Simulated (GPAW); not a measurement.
# HgS (F-43m) in GPAW: notebook, part 2 of 3

GPAW 26.7.0.

**4. Eps q, PBE (cell strained at random at fixed volume)**

Contents of run.py:

```python
import numpy as np
from ase.dft.bandgap import bandgap
from ase.io import read, write
from gpaw import GPAW, PW, setup_paths
from gpaw.response.df import DielectricFunction

setup_paths.insert(0, '.')

atoms = read('POSCAR')

calc = GPAW(mode=PW(400),
            xc='PBE',
            kpts={'size': (6, 6, 7), 'gamma': True},
            occupations={'name': 'fermi-dirac', 'width': 0.05},
            nbands=18,
            convergence={'density': 1e-06},
            maxiter=80,
            txt='gpaw.txt')
atoms.calc = calc
energy = atoms.get_potential_energy()
calc.write('gs.gpw')
write('result.traj', atoms)
print(f'Energy: {energy:.6f} eV')
print('Fermi level:', round(calc.get_fermi_level(), 4), 'eV')
print(f'Gap: {bandgap(calc)[0]:.4f} eV, direct: {bandgap(calc, direct=True)[0]:.4f} eV')

dense = calc.fixed_density(kpts={'size': (12, 12, 13), 'gamma': True},
                           nbands=58, convergence={'bands': 52},
                           update_fermi_level=True, txt='dense.txt')
dense.write('dense.gpw', mode='all')

df = DielectricFunction('dense.gpw', frequencies=np.array([0.0]), hilbert=False, eta=0.001,
                        ecut=60, nbands=52, txt='df.txt')
for q_c in [[0.0833333333, 0.0833333333, 0.0769230769], [0.1666666667, 0.1666666667, 0.1538461538], [0.25, 0.25, 0.2307692308], [0.3333333333, 0.3333333333, 0.3076923077], [0.5, 0.5, 0.4615384615], [0.75, 0.75, 0.6923076923], [0.9166666667, 0.9166666667, 0.8461538462], [0.0833333333, 0.0833333333, 0.0], [0.1666666667, 0.1666666667, 0.0], [0.25, 0.25, 0.0], [0.3333333333, 0.3333333333, 0.0], [0.5, 0.5, 0.0], [0.75, 0.75, 0.0], [0.9166666667, 0.9166666667, 0.0]]:
    e0, e = df.get_dielectric_function(xc='ALDA', q_c=q_c, filename=None)
    q = np.linalg.norm(2 * np.pi * np.array(q_c) @ atoms.cell.reciprocal())
    print(q_c, f'|q| = {q:.4f} 1/A: eps {e0[0].real:.4f} without, {e[0].real:.4f} with local fields')
```

Contents of POSCAR:

```
HgS
1.0
   -0.0248280000      2.9692840000      2.9035790000
    2.9872660000     -0.0300490000      2.9088000000
    2.9018720000      2.8891110000      0.0553450000
Hg S
1 1
Direct
    0.0000000000      0.0000000000      0.0000000000
    0.7500000000      0.7500000000      0.7500000000
```

Potentials or basis: PAW data sets generated in the run's folder for this functional, pw.

The run is started by

```bash
$ gpaw-setup -f PBE Hg S
$ OMP_NUM_THREADS=1 python run.py
```

gpaw.txt:

```text
__  _  _
 | _ |_)|_||  |
 |__||  | ||/\| - 26.7.0

Input parameters:
  mode=PW(ecut=400.0),
  convergence={'density': 1e-06},
  kpts=MonkhorstPack(size=(6, 6, 7), gamma=True),
  maxiter=80,
  nbands=18,
  occupations=Occupations(name='fermi-dirac', width=0.05),
  xc=XC(name='PBE')

Diagonalizing LCAO Hamiltonian
Converting LCAO to pw mode

                     S

       Hg

Atoms  # Å, Bohr magnetons
|   | symbol |        x |        y |        z |    initial magnetic moments |
|---|--------|----------|----------|----------|-----------------------------|
| 0 |     Hg | 0.000000 | 0.000000 | 0.000000 | ( 0.0000,  0.0000,  0.0000) |
| 1 |      S | 4.398232 | 4.371259 | 4.400793 | ( 0.0000,  0.0000,  0.0000) |

Unit cell  # Å
| periodic |         x |         y |        z |  lengths |    angles |
|----------|-----------|-----------|----------|----------|-----------|
|      yes | -0.024828 |  2.969284 | 2.903579 | 4.153075 | 59.202285 |
|      yes |  2.987266 | -0.030049 | 2.908800 | 4.169626 | 59.362523 |
|      yes |  2.901872 |  2.889111 | 0.055345 | 4.095227 | 61.425841 |

Number of symmetries: 1
Symmetry operations  # r_c * U_cc + t_c -> r_c
|   | kind |            matrix            |
|---|------|------------------------------|
| 0 |  E   |  1, 0, 0,  0, 1, 0,  0, 0, 1 |

BZ-sampling:
  Number of BZ points: 252
  Number of IBZ points: 128

  Monkhorst-Pack size: [6, 6, 7]
  Monkhorst-Pack shift: [0.08333333333333333, 0.08333333333333333, 0.0]

K-points  # in reciprocal-cell coordinates
|     |                                coordinates |     weight |
|-----|--------------------------------------------|------------|
|   0 | (  0.00000000,   0.00000000,   0.00000000) | 0.00396825 |
|   1 | (  0.00000000,   0.00000000,   0.14285714) | 0.00793651 |
|   2 | (  0.00000000,   0.00000000,   0.28571429) | 0.00793651 |
|   3 | (  0.00000000,   0.00000000,   0.42857143) | 0.00793651 |
|   4 | (  0.00000000,   0.16666667,  -0.42857143) | 0.00793651 |
|   5 | (  0.00000000,   0.16666667,  -0.28571429) | 0.00793651 |
|   6 | (  0.00000000,   0.16666667,  -0.14285714) | 0.00793651 |
|   7 | (  0.00000000,   0.16666667,   0.00000000) | 0.00793651 |
|   8 | (  0.00000000,   0.16666667,   0.14285714) | 0.00793651 |
|   9 | (  0.00000000,   0.16666667,   0.28571429) | 0.00793651 |
| ... |                                            |            |
| 127 | (  0.50000000,   0.50000000,   0.42857143) | 0.00793651 |

Plane wave coefficients: 920
Cutoff: 400.0 eV

Spin-components: 1 (collinear spins)
Bands:           18
Projectors:      11
Spin-degeneracy: 2
Datatype:        complex128

Density:
  Valence electrons: 24.0
  Components: 1
  Grid points: [20 20 20]
  Charge: 0.0  # |e|

Potential:
  Grid points: [20 20 20]

species:
  Hg:
    name:    Mercury
    Z:       80.0
    valence: 18
    core:    62
    charge:  0.0  # [|e|]
    compensation charges:
      type: gauss
      rc: 0.41  # [Å]
      lmax: 2
    cutoffs:
      filter: 2.17  # [Å]
      core: 2.06  # [Å]
    projectors
    | kind |    occ | energy [eV] | rcut [Å] |
    |------|--------|-------------|----------|
    |   6s |  2.000 |      -6.783 |    1.307 |
    |   5p |  6.000 |     -66.572 |    1.291 |
    |   6p |  0.000 |      -1.056 |    1.291 |
    |   5d | 10.000 |      -9.891 |    1.302 |
    |    s |        |      20.429 |    1.307 |
    |    d |        |      17.320 |    1.302 |

    Using partial waves for Hg as LCAO basis

  S:
    name:    Sulfur
    Z:       16.0
    valence: 6
    core:    10
    charge:  0.0  # [|e|]
    compensation charges:
      type: gauss
      rc: 0.24  # [Å]
      lmax: 2
    cutoffs:
      filter: 1.77  # [Å]
      core: 1.66  # [Å]
    projectors
    | kind |    occ | energy [eV] | rcut [Å] |
    |------|--------|-------------|----------|
    |   3s |  2.000 |     -17.254 |    0.974 |
    |   3p |  4.000 |      -7.008 |    0.979 |
    |    s |        |       9.957 |    0.974 |
    |    p |        |      20.203 |    0.979 |
    |    d |        |       0.000 |    0.900 |

    Using partial waves for S as LCAO basis

Reference energy: -544013.401705  # eV

eigensolver:
  PPCG
  Converge bands: occupied
  niter=2

density mixing:
  MSR1-Mixer
  Pratt-step length: 0.05
  Maximum mixing coefficient: 0.75
  Old densities: 10
  SVD Regularization: 0.005
  Good broyden scale: 1.0
  Trust region scale: 1.0
  Backstep threshold: 4.0
  History deletion threshold: 6.0
  Fourier metric: weight=20.0, sigma=0.015

occupation numbers:
  Fermi-Dirac:
    width: 0.0500  # eV

poisson solver:
  ecut: 3200.0  # eV

xc functional:
  name: PBE with 2 nearest neighbor stencil

convergence criteria:
- Maximum integral of absolute [dens]ity change: 1e-06 electrons / valence electron
- Maximum [total energy] change in last 3 cyles: 0.0005 eV / valence electron
- Maximum integral of absolute [eigenst]ate change: 4e-08 eV^2 / valence electron
maximum number of iterations: 80

SCF iterations
|iter     | |      energy | eigst |  dens |
|---------|-|-------------|-------|-------|
|iter:   1| |   -5.551125 | -0.12 |       |
|iter:   2| |   -5.464723 | -1.95 | -1.29 |
|iter:   3| |   -5.203071 | -1.62 | -1.34 |
|iter:   4| |   -5.213324 | -2.57 | -1.85 |
|iter:   5| |   -5.219520 | -3.16 | -2.21 |
|iter:   6| |   -5.220241c| -4.28 | -2.95 |
|iter:   7| |   -5.220329c| -4.99 | -3.58 |
|iter:   8| |   -5.220330c| -6.54 | -4.21 |
|iter:   9| |   -5.220330c| -7.61c| -4.91 |
|iter:  10| |   -5.220331c| -8.07c| -5.58 |
|iter:  11| |   -5.220331c| -8.55c| -6.35c|

Converged in 11 steps
Energy contributions relative to reference atoms: (reference = -544013.401705)

Energy contributions:
  Kinetic:          30.728801
  Coulomb:         -25.263541
  Zero:             -2.056819
  External:          0.000000
  Xc:               -8.628450
  Entropy:          -0.000643
  Spinorbit:         0.000000
  ----------------------------
  Free energy:      -5.220652
  Extrapolated:     -5.220331

dipole moment: (-17.274897, -17.159154, -17.431011)  # |e|*Ang

Fermi level: 4.478
Eigenvalues  # (at kpt = [0.000, 0.000, 0.000])
| band index |      eig [eV] | occ [0-2] |
|------------|---------------|-----------|
|          0 |       -58.418 |     2.000 |
|        ... |               |           |
|          4 |        -2.842 |     2.000 |
|          5 |        -2.772 |     2.000 |
|          6 |        -2.761 |     2.000 |
|          7 |        -1.923 |     2.000 |
|          8 |        -1.896 |     2.000 |
|          9 |         4.008 |     2.000 |
|         10 |         4.330 |     1.902 |
|         11 |         4.407 |     1.611 |
|         12 |         4.522 |     0.586 |
|         13 |        10.192 |     0.000 |
|         14 |        10.345 |     0.000 |
|         15 |        10.785 |     0.000 |
|         16 |        14.503 |     0.000 |
|         17 |        15.734 |     0.000 |

Gap: 0.115 eV
Transition (v -> c):
  (s=0, k=0, n=11, [0.00, 0.00, 0.00]) -> (s=0, k=0, n=12, [0.00, 0.00, 0.00])
No difference between direct/indirect transitions
# Writing to gs.gpw (mode='')
```

What came out:

```
Free energy            : -5.2207 eV
Band gap on the k mesh : 0.12 eV, direct
```

Caveat: spin-orbit coupling is left out, which moves the levels of the heavy elements; an odd mesh through Γ misses points on the zone boundary, where band edges often lie.

**5. Second-harmonic response, PBE (cell strained at random at fixed volume)**

Contents of run.py:

```python
import numpy as np
from ase.dft.bandgap import bandgap
from ase.io import read, write
from gpaw import GPAW, PW, setup_paths
from gpaw.nlopt.matrixel import make_nlodata
from gpaw.nlopt.shg import get_shg
from gpaw.nlopt.shift import get_shift

setup_paths.insert(0, '.')

atoms = read('POSCAR')

calc = GPAW(mode=PW(400),
            xc='PBE',
            kpts={'size': (6, 6, 7), 'gamma': True},
            occupations={'name': 'fermi-dirac', 'width': 0.001},
            nbands=18,
            convergence={'density': 1e-06},
            maxiter=150,
            txt='gpaw.txt')
atoms.calc = calc
energy = atoms.get_potential_energy()
calc.write('gs.gpw')
write('result.traj', atoms)
print(f'Energy: {energy:.6f} eV')
print('Fermi level:', round(calc.get_fermi_level(), 4), 'eV')
print(f'Gap: {bandgap(calc)[0]:.4f} eV, direct: {bandgap(calc, direct=True)[0]:.4f} eV')

dense = calc.fixed_density(kpts={'size': (15, 15, 16), 'gamma': True},
                           nbands=28, convergence={'bands': 22},
                           symmetry={'point_group': False}, txt='dense.txt')
dense.write('dense.gpw', mode='all')

nlodata = make_nlodata('dense.gpw', nf=22)
freqs = np.linspace(0, 5, 101)
shg, shift = [freqs], [freqs]
for pol in ['xxx', 'xxy', 'xxz']:
    chi = get_shg(nlodata, freqs=freqs, eta=0.05, pol=pol, gauge='vg', out_name=f'shg_{pol}.npy')[1] * 1e12  # pm/V
    sigma = get_shift(nlodata, freqs=freqs, eta=0.05, pol=pol, out_name=f'shift_{pol}.npy')[1] * 1e6  # uA/V^2
    shg += [chi.real, chi.imag]
    shift += [sigma.real]
    print(f'chi(2) {pol} at zero frequency: {chi[0].real:.3f} pm/V')
np.savetxt('shg.dat', np.array(shg).T, fmt='%.3f')
np.savetxt('shift.dat', np.array(shift).T, fmt='%.3f')
```

POSCAR is that of step 4.

Potentials or basis: PAW data sets generated in the run's folder for this functional, pw.

The run is started by

```bash
$ gpaw-setup -f PBE Hg S
$ OMP_NUM_THREADS=1 python run.py
```

gpaw.txt:

```text
__  _  _
 | _ |_)|_||  |
 |__||  | ||/\| - 26.7.0

Input parameters:
  mode=PW(ecut=400.0),
  convergence={'density': 1e-06},
  kpts=MonkhorstPack(size=(6, 6, 7), gamma=True),
  maxiter=150,
  nbands=18,
  occupations=Occupations(name='fermi-dirac', width=0.001),
  xc=XC(name='PBE')

Diagonalizing LCAO Hamiltonian
Converting LCAO to pw mode

                     S

       Hg

Atoms  # Å, Bohr magnetons
|   | symbol |        x |        y |        z |    initial magnetic moments |
|---|--------|----------|----------|----------|-----------------------------|
| 0 |     Hg | 0.000000 | 0.000000 | 0.000000 | ( 0.0000,  0.0000,  0.0000) |
| 1 |      S | 4.398232 | 4.371259 | 4.400793 | ( 0.0000,  0.0000,  0.0000) |

Unit cell  # Å
| periodic |         x |         y |        z |  lengths |    angles |
|----------|-----------|-----------|----------|----------|-----------|
[... 146 lines left out ...]
|iter:   8| |   -5.220387c| -6.54 | -4.21 |
|iter:   9| |   -5.220387c| -7.61c| -4.91 |
|iter:  10| |   -5.220387c| -8.06c| -5.58 |
|iter:  11| |   -5.220387c| -8.55c| -6.34c|

Converged in 11 steps
Energy contributions relative to reference atoms: (reference = -544013.401705)

Energy contributions:
  Kinetic:          30.728857
  Coulomb:         -25.263402
  Zero:             -2.056850
  External:          0.000000
  Xc:               -8.628992
  Entropy:          -0.000000
  Spinorbit:         0.000000
  ----------------------------
  Free energy:      -5.220387
  Extrapolated:     -5.220387

dipole moment: (-17.275137, -17.159368, -17.430969)  # |e|*Ang

Fermi level: 4.501
Eigenvalues  # (at kpt = [0.000, 0.000, 0.000])
| band index |      eig [eV] | occ [0-2] |
|------------|---------------|-----------|
|          0 |       -58.419 |     2.000 |
|        ... |               |           |
|          4 |        -2.842 |     2.000 |
|          5 |        -2.771 |     2.000 |
|          6 |        -2.761 |     2.000 |
|          7 |        -1.923 |     2.000 |
|          8 |        -1.896 |     2.000 |
|          9 |         4.008 |     2.000 |
|         10 |         4.330 |     2.000 |
|         11 |         4.408 |     2.000 |
|         12 |         4.522 |     0.000 |
|         13 |        10.192 |     0.000 |
|         14 |        10.345 |     0.000 |
|         15 |        10.784 |     0.000 |
|         16 |        14.504 |     0.000 |
|         17 |        15.734 |     0.000 |

Gap: 0.113 eV
Transition (v -> c):
  (s=0, k=0, n=11, [0.00, 0.00, 0.00]) -> (s=0, k=0, n=12, [0.00, 0.00, 0.00])
No difference between direct/indirect transitions
# Writing to gs.gpw (mode='')
```

stdout:

```text
Energy: -5.220387 eV
Fermi level: 4.5014 eV
Gap: 0.1133 eV, direct: 0.1133 eV
Calculating momentum matrix elements for spin channel 0.

Calculation in the vg gauge for element xxx.

Calculation for element xxx.

chi(2) xxx at zero frequency: -45480.360 pm/V
Calculation in the vg gauge for element xxy.

Calculation for element xxy.

chi(2) xxy at zero frequency: -38375.887 pm/V
Calculation in the vg gauge for element xxz.

Calculation for element xxz.

chi(2) xxz at zero frequency: 48504.251 pm/V
```

These settings aren't checked as converged: the numbers below hold their error.

What came out:

```
Free energy            : -5.2204 eV
Band gap on the k mesh : 0.11 eV, direct
```

Caveat: independent particles: no local fields, no excitons, no shift of the gap; the long-wavelength limit can be off by several per cent where d states take part; spin-orbit coupling is left out, which moves the levels of the heavy elements; an odd mesh through Γ misses points on the zone boundary, where band edges often lie.

(Part 2 of 3 ends here.)
